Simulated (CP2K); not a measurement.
A run of CP2K 2026.2 is set up as follows.

sic_scf.inp

```
&GLOBAL
  PROJECT sic_scf
  RUN_TYPE ENERGY_FORCE
  PRINT_LEVEL LOW
&END GLOBAL
&FORCE_EVAL
  METHOD QS
  STRESS_TENSOR ANALYTICAL
  &DFT
    BASIS_SET_FILE_NAME BASIS_MOLOPT_UZH
    POTENTIAL_FILE_NAME POTENTIAL_UZH
    &MGRID
      CUTOFF 450
      REL_CUTOFF 60
      NGRIDS 5
    &END MGRID
    &QS
      METHOD GPW
      EPS_DEFAULT 1.0E-10
    &END QS
    &KPOINTS
      SCHEME MONKHORST-PACK 10 10 10
      GAMMA_CENTERED T
      SYMMETRY T
      SYMMETRY_BACKEND SPGLIB
    &END KPOINTS
    &SCF
      SCF_GUESS ATOMIC
      EPS_SCF 1.0E-6
      MAX_SCF 100
      ADDED_MOS 10
      CHOLESKY OFF
      EPS_EIGVAL 1.0E-7
      &DIAGONALIZATION ON
        ALGORITHM STANDARD
      &END DIAGONALIZATION
      &MIXING ON
        METHOD BROYDEN_MIXING
        ALPHA 0.4
        BETA 1.5
        NBUFFER 8
      &END MIXING
      &SMEAR ON
        METHOD FERMI_DIRAC
        ELECTRONIC_TEMPERATURE [K] 580.226
      &END SMEAR
    &END SCF
    &XC
      &XC_FUNCTIONAL
        &GGA_X_PBE
        &END GGA_X_PBE
        &GGA_C_PBE
        &END GGA_C_PBE
      &END XC_FUNCTIONAL
      &VDW_POTENTIAL
        POTENTIAL_TYPE PAIR_POTENTIAL
        &PAIR_POTENTIAL
          TYPE DFTD3(BJ)
          REFERENCE_FUNCTIONAL PBE
          PARAMETER_FILE_NAME dftd3.dat
          R_CUTOFF 20
          CALCULATE_C9_TERM T
          REFERENCE_C9_TERM T
        &END PAIR_POTENTIAL
      &END VDW_POTENTIAL
    &END XC
    &PRINT
      &KPOINTS ON
      &END KPOINTS
      &MULLIKEN ON
      &END MULLIKEN
      &MO ON
        ENERGIES T
        OCCUPATION_NUMBERS T
        &EACH
          QS_SCF 0
        &END EACH
        ADD_LAST NUMERIC
      &END MO
    &END PRINT
  &END DFT
  &SUBSYS
    &CELL
      ABC 3.0815713524 3.0815713524 3.0815713524
      ALPHA_BETA_GAMMA 60.0000000002 59.9999999998 60.0000000004
      PERIODIC XYZ
    &END CELL
    &COORD
      Si  0.0000000000 0.0000000000 0.0000000000
      C   4.6223570286 2.6687190748 1.8870693548
    &END COORD
    &KIND Si
      BASIS_SET TZVP-MOLOPT-PBE-GTH-q4
      POTENTIAL GTH-PBE-q4
    &END KIND
    &KIND C
      BASIS_SET TZVP-MOLOPT-PBE-GTH-q4
      POTENTIAL GTH-PBE-q4
    &END KIND
    &PRINT
      &ATOMIC_COORDINATES ON
      &END ATOMIC_COORDINATES
      &CELL ON
      &END CELL
      &SYMMETRY ON
      &END SYMMETRY
    &END PRINT
  &END SUBSYS
  &PRINT
    &FORCES ON
    &END FORCES
    &STRESS_TENSOR ON
    &END STRESS_TENSOR
  &END PRINT
&END FORCE_EVAL
```

Potentials or basis: POTENTIAL_UZH Si GTH-PBE-q4, C GTH-PBE-q4; TZVP-MOLOPT-PBE-GTH basis.

Launch:

```console
$ OMP_NUM_THREADS=1 cp2k.psmp -i sic_scf.inp -o sic_scf.out
```

Q: Estimate the pressure.

A: -1.6 GPa.

Q: Predict the band gap on the k mesh.

A: 1.55 eV, indirect (least direct gap 4.73 eV).

Caveat: the basis of atomic orbitals isn't converged, which shifts pressures, moduli and gaps.

**What was measured.**

“Insight into the structural, elastic and electronic properties of a new orthorhombic 6O-SiC polytype”, 2020, pmc:7200658 quotes, for a bulk crystal of SiC: band gap 2.4 eV (indirect).

Against the measured gap of SiC, 2.4 eV (indirect; quoted in “Insight into the structural, elastic and electronic properties of a new orthorhombic 6O-SiC polytype”, 2020, pmc:7200658), the calculated 1.55 eV is off by -0.85 eV. The value is that of PBE+D3(BJ)+ATM in an atomic basis (POTENTIAL_UZH Si GTH-PBE-q4, C GTH-PBE-q4; TZVP-MOLOPT-PBE-GTH basis), whose error adds to the functional's, on a finite k mesh, which can miss the band edges, without temperature or zero-point motion. Semilocal functionals fall short of measured gaps as a rule.

The CP2K run behind this (2 atoms in its input) took 1.8 min (wall time) on one thread of Arm Neoverse V1. The host was shared with other jobs, which can slow a run.
